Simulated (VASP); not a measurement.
# Zn (R-3m) in VASP: notebook

One crystal, Zn, is run at these levels: LDA; tasks: single point.

Everything below comes from runs of VASP 6.6.1. Logs are shortened: lines on timing, memory, paths and dates and some standing lists are left out, and cuts for length are marked.

### 1 Starting point

It takes space group R-3m (No. 166, trigonal). Conventional cell: a = 5.591 Å, b = 5.591 Å, c = 1.712 Å, α = 90.00°, β = 90.00°, γ = 120.00°. Around Zn (site symmetry -3m) lie 2 Zn at 1.71 Å.

This isn't the form of Zn at room conditions, which is hcp.

### 2 Single point, LDA

The input, INCAR:

```
SYSTEM = Zn
PREC = Accurate ; ENCUT = 520
EDIFF = 1E-7 ; ISMEAR = 0
SIGMA = 0.15 ; LREAL = .FALSE.
LASPH = .TRUE. ; NELM = 100
ALGO = Fast ; ISIF = 2
LWAVE = .FALSE. ; LCHARG = .FALSE.
GGA = CA ; NBANDS = 12
```

The input, KPOINTS:

```
regular mesh
0
G
  24 24 24
  0 0 0
```

The input, POSCAR:

```
Zn
1.0
   -2.3063398684      1.6473856203      1.6473856203
    1.6473856203     -2.3063398684      1.6473856203
    1.6473856203      1.6473856203     -2.3063398684
Zn
1
Direct
    0.0000000000      0.0000000000      0.0000000000
```

Potentials or basis: VASP PAW LDA potentials, release 64 (Zn).

On the command line:

```bash
> cat potpaw_LDA.64/Zn/POTCAR > POTCAR
> mpirun -np 1 vasp_std > vasp.out
```

OUTCAR:

```text
SYSTEM = Zn
   PREC = Accurate
   ENCUT = 520
   EDIFF = 1E-7
   ISMEAR = 0
   LREAL = .FALSE.
   LASPH = .TRUE.
   NELM = 100
   ISIF = 2
   GGA = CA

 ion  position               nearest neighbor table
   1  0.000  0.000  0.000-

  LATTYP: Found a trigonal (rhomboedric) cell.
 ALAT       =     3.2782559925
 COS(alpha) =    -0.4545454545

  Lattice vectors:

 A1 = (  -2.3063398684,   1.6473856203,   1.6473856203)
 A2 = (   1.6473856203,  -2.3063398684,   1.6473856203)
 A3 = (   1.6473856203,   1.6473856203,  -2.3063398684)

Analysis of symmetry for initial positions (statically):
=====================================================================
 Subroutine PRICEL returns:
 Original cell was already a primitive cell.

 Routine SETGRP: Setting up the symmetry group for a
 trigonal (rhombohedral) supercell.

 Subroutine GETGRP returns: Found 12 space group operations
 (whereof 12 operations were pure point group operations)
 out of a pool of 12 trial point group operations.

The static configuration has the point symmetry D_3d.

Analysis of symmetry for dynamics (positions and initial velocities):
=====================================================================
 Subroutine PRICEL returns:
 Original cell was already a primitive cell.

 Routine SETGRP: Setting up the symmetry group for a
 trigonal (rhombohedral) supercell.

 Subroutine GETGRP returns: Found 12 space group operations
 (whereof 12 operations were pure point group operations)
 out of a pool of 12 trial point group operations.

The dynamic configuration has the point symmetry D_3d.

 Subroutine INISYM returns: Found 12 space group operations
 (whereof 12 operations are pure point group operations),
 and found     1 'primitive' translations

----------------------------------------------------------------------------------------

                                     Primitive cell

  volume of cell :      15.4511

  direct lattice vectors                    reciprocal lattice vectors
    -2.306339868  1.647385620  1.647385620     0.168617338  0.421543345  0.421543345
     1.647385620 -2.306339868  1.647385620     0.421543345  0.168617338  0.421543345
     1.647385620  1.647385620 -2.306339868     0.421543345  0.421543345  0.168617338

  length of vectors
     3.278255993  3.278255993  3.278255993     0.619539659  0.619539659  0.619539659

  position of ions in fractional coordinates (direct lattice)
     0.000000000  0.000000000  0.000000000

  ion indices of the primitive-cell ions
   primitive index   ion index
                 1           1

----------------------------------------------------------------------------------------

 KPOINTS: regular mesh

Automatic generation of k-mesh.
 Grid dimensions read from file:
 generate k-points for:   24   24   24

 Generating k-lattice:

  Cartesian coordinates                     Fractional coordinates (reciprocal lattice)
     0.007025722  0.017564306  0.017564306     0.041666667  0.000000000  0.000000000
     0.017564306  0.007025722  0.017564306     0.000000000  0.041666667  0.000000000
     0.017564306  0.017564306  0.007025722     0.000000000  0.000000000  0.041666667

  Length of vectors
     0.025814152  0.025814152  0.025814152

  Shift w.r.t. Gamma in fractional coordinates (k-lattice)
     0.000000000  0.000000000  0.000000000

 Subroutine IBZKPT returns following result:
 ===========================================

 Found   1313 irreducible k-points:

 Following reciprocal coordinates:
            Coordinates               Weight
  0.000000  0.000000  0.000000      1.000000
  0.041667 -0.000000  0.000000      6.000000
  0.083333  0.000000  0.000000      6.000000
  0.125000  0.000000  0.000000      6.000000
  0.166667 -0.000000  0.000000      6.000000
  0.208333  0.000000  0.000000      6.000000
[... 16 lines left out ...]
  0.416667  0.041667  0.000000     12.000000
  0.458333  0.041667  0.000000     12.000000
 [... further k-points ...]
   k-points           NKPTS =   1313   k-points in BZ     NKDIM =   1313   number of bands    NBANDS=     12
   number of dos      NEDOS =    301   number of ions     NIONS =      1
   total plane-waves  NPLWV =  13824
   dimension x,y,z NGX =    24 NGY =   24 NGZ =   24
   dimension x,y,z NGXF=    48 NGYF=   48 NGZF=   48
   ions per type =               1
   NGX,Y,Z   is equivalent  to a cutoff of  12.17, 12.17, 12.17 a.u.
   NGXF,Y,Z  is equivalent  to a cutoff of  24.34, 24.34, 24.34 a.u.
 SYSTEM =  Zn
   PREC   = accura    normal or accurate (medium, high low for compatibility)
   ISTART =      0    job   : 0-new  1-cont  2-samecut
   ICHARG =      2    charge: 1-file 2-atom 10-const
   ISPIN  =      1    spin polarized calculation?
   LNONCOLLINEAR =      F non collinear calculations
   LSORBIT =      F    spin-orbit coupling
   LASPH  =      T    aspherical Exc in radial PAW
   ENCUT  =  520.0 eV  38.22 Ry    6.18 a.u.   6.10  6.10  6.10*2*pi/ulx,y,z
   NELM   =    100;   NELMIN=  2; NELMDL= -5     # of ELM steps
   EDIFF  = 0.1E-06   stopping-criterion for ELM
   LREAL  =      F    real-space projection
   EDIFFG = 0.1E-05   stopping-criterion for IOM
   NSW    =      0    number of steps for IOM
   IBRION =     -1    ionic relax: 0-MD 1-quasi-New 2-CG
   NFREE  =      0    steps in history (QN), initial steepest desc. (CG)
   ISIF   =      2    stress and relaxation
   ISYM   =      2    0-nonsym 1-usesym 2-fastsym
   POTIM  = 0.5000    time-step for ionic-motion
   TEBEG  =    0.0;   TEEND  =   0.0 temperature during run
   PSTRESS=    0.0 pullay stress
   NELECT =      12.0000    total number of electrons
   NUPDOWN=      -1.0000    fix difference up-down
   EMIN   =  10.00;   EMAX   =-10.00  energy-range for DOS
   EFERMI =   0.00;   METHOD = LEGACY
   ISMEAR =     0;   SIGMA  =   0.15  broadening in eV -4-tet -1-fermi 0-gaus
   EFERMI_NEDOS =   21; number of points for ismear=-14 and -15
   IALGO  =     68    algorithm
   IMIX   =      4    mixing-type and parameters
     AMIX     =   0.40;   BMIX     =  1.00
     AMIX_MAG =   1.60;   BMIX_MAG =  1.00
  volume/ion in A,a.u.               =      15.45       104.27
  Fermi-wavevector in a.u.,A,eV,Ry     =   1.504811  2.843681 30.809811  2.264457
  Thomas-Fermi vector in A             =   2.615742
   LORBIT       =      0    0 simple, 1 ext, 2 COOP (PROOUT), +10 PAW based schemes
   GGA     = CA    functional components
   LHFCALC =     F    Hartree Fock is set to
   AEXX    =    0.0000 exact exchange contribution
   IVDW    =     0    specifies the selected vdW correction
   LEPSILON=     F    determine dielectric tensor
   LRPA    =     F    only Hartree local field effects (RPA)
 non-spin polarized calculation
 RMM-DIIS sequential band-by-band and
 Gauss-broadening in eV      SIGMA  =   0.15
  energy-cutoff  :      520.00
  volume of cell :       15.45
 maximum number of plane-waves:       458
   NGX = 13   NGY = 13   NGZ = 13

 number of electron      12.0000015 magnetization

 Free energy of the ion-electron system (eV)
  ---------------------------------------------------
  ext. energy  EPLUGINS =         0.00000000
  ---------------------------------------------------
  free energy    TOTEN  =         2.26499694 eV

  energy without entropy =        2.26797322  energy(sigma->0) =        2.26648508

 E-fermi :   2.6264     XC(G=0): -11.4541

 val. band max:        2.6164096067   @ k =   0.2917   0.2500   0.1250
 cond. band min:       2.6476451915   @ k =   0.3750   0.2917   0.1250
 fundamental gap:      0.0312355848
 Fermi energy:         2.6264395541

 k-point     1 :       0.0000    0.0000    0.0000
  band No.  band energies     occupation
      1     -10.7307      2.00000
      2      -6.9815      2.00000
      3      -6.3692      2.00000
      4      -6.3692      2.00000
      5      -4.1004      2.00000
      6      -4.1004      2.00000
      7       9.0717      0.00000
      8       9.0717      0.00000
      9      15.4249      0.00000
     10      15.4644      0.00000
     11      15.4644      0.00000
     12      16.8044      0.00000

 k-point     2 :       0.0417   -0.0000    0.0000
  band No.  band energies     occupation
      1     -10.6109      2.00000
      2      -6.9005      2.00000
      3      -6.3515      2.00000
      4      -6.3487      2.00000
      5      -4.2061      2.00000
      6      -4.2059      2.00000
      7       9.1445      0.00000
      8       9.1988      0.00000
      9      14.9724      0.00000
     10      15.5826      0.00000
     11      16.1417      0.00000
     12      16.9192      0.00000

 k-point     3 :       0.0833    0.0000    0.0000
  band No.  band energies     occupation
      1     -10.2583      2.00000
      2      -6.6578      2.00000
      3      -6.2997      2.00000
      4      -6.2886      2.00000
      5      -4.5054      2.00000
      6      -4.5045      2.00000
      7       9.3497      0.00000
      8       9.5598      0.00000
      9      14.7375      0.00000
     10      15.9146      0.00000
     11      17.0568      0.00000
     12      17.2835      0.00000
[... 286 lines left out ...]
 k-point    23 :       0.4167    0.0417    0.0000
  band No.  band energies     occupation
      1      -8.6886      2.00000
      2      -8.6028      2.00000
      3      -5.2830      2.00000
      4      -5.2162      2.00000
      5      -4.1749      2.00000
      6       4.2648      0.00000
      7      11.9246      0.00000
      8      15.3179      0.00000
      9      17.5962      0.00000
     10      20.3390      0.00000
     11      20.7187      0.00000
     12      24.3608      0.00000

 k-point    24 :       0.4583    0.0417    0.0000
  band No.  band energies     occupation
      1      -8.7560      2.00000
      2      -8.6654      2.00000
      3      -5.2640      2.00000
      4      -5.1929      2.00000
      5      -4.0636      2.00000
      6       5.3768      0.00000
      7      10.6732      0.00000
      8      15.0842      0.00000
      9      17.5093      0.00000
     10      20.2193      0.00000
     11      20.7222      0.00000
     12      26.0099      0.00000

 [... further k-points ...]

------------------------ aborting loop because EDIFF is reached ----------------------------------------

  FORCE on cell =-STRESS in cart. coord.  units (eV):
  Direction    XX          YY          ZZ          XY          YZ          ZX
  --------------------------------------------------------------------------------------
  -------------------------------------------------------------------------------------
  Total        9.5069720      9.5069720      9.5069720     10.1922870     10.1922870     10.1922870
  in kB      985.8100699    985.8100699    985.8100699   1056.8726986   1056.8726986   1056.8726986
  external PRESSURE =     985.8100699 kB  Pullay stress =       0.0000000 kB

 VOLUME and BASIS-vectors are now :
 -----------------------------------------------------------------------------
  energy-cutoff  :      520.00
  volume of cell :       15.45
      direct lattice vectors                 reciprocal lattice vectors
    -2.306339868  1.647385620  1.647385620     0.168617338  0.421543345  0.421543345
     1.647385620 -2.306339868  1.647385620     0.421543345  0.168617338  0.421543345
     1.647385620  1.647385620 -2.306339868     0.421543345  0.421543345  0.168617338

 POSITION                                       TOTAL-FORCE (eV/Angst)
 -----------------------------------------------------------------------------------
      0.00000      0.00000      0.00000        -0.000000      0.000000      0.000000
 -----------------------------------------------------------------------------------
    total drift:                                0.000000      0.000000     -0.000000

  FREE ENERGIE OF THE ION-ELECTRON SYSTEM (eV)
  ---------------------------------------------------
  free  energy   TOTEN  =         2.2649969381 eV

  energy  without entropy=        2.2679732200  energy(sigma->0) =        2.26648508
```

Run time: 2.5 min. Hardware: 1 thread of Intel Xeon Platinum 8375C at 2.90GHz (Ice Lake), shared host; peak memory 0.34 GiB.

Results:

```yaml
Free_energy: 2.2650 eV
Pressure: 98.6 GPa
Band_gap_on_the_k_mesh: none (metal or under the smearing width)
```

Levels at points of the mesh, in eV from the Fermi level:
| k point | band 4 | band 5 | band 6 | band 7 | band 8 | band 9 |
| --- | --- | --- | --- | --- | --- | --- |
| (0.00, 0.00, 0.00) | -9.00 | -6.73 | -6.73 | 6.45 | 6.45 | 12.80 |
| (0.50, 0.00, 0.00) | -7.82 | -6.69 | 2.75 | 7.99 | 12.56 | 15.10 |
| (0.50, 0.50, 0.00) | -6.73 | -6.72 | -5.18 | -4.02 | 3.36 | 8.44 |
| (0.50, 0.50, 0.50) | -7.82 | -6.52 | 4.73 | 10.43 | 10.43 | 12.88 |

Caveat: the pressure on the cell as given is tens of GPa.

(Continued in part 2 of 2.)
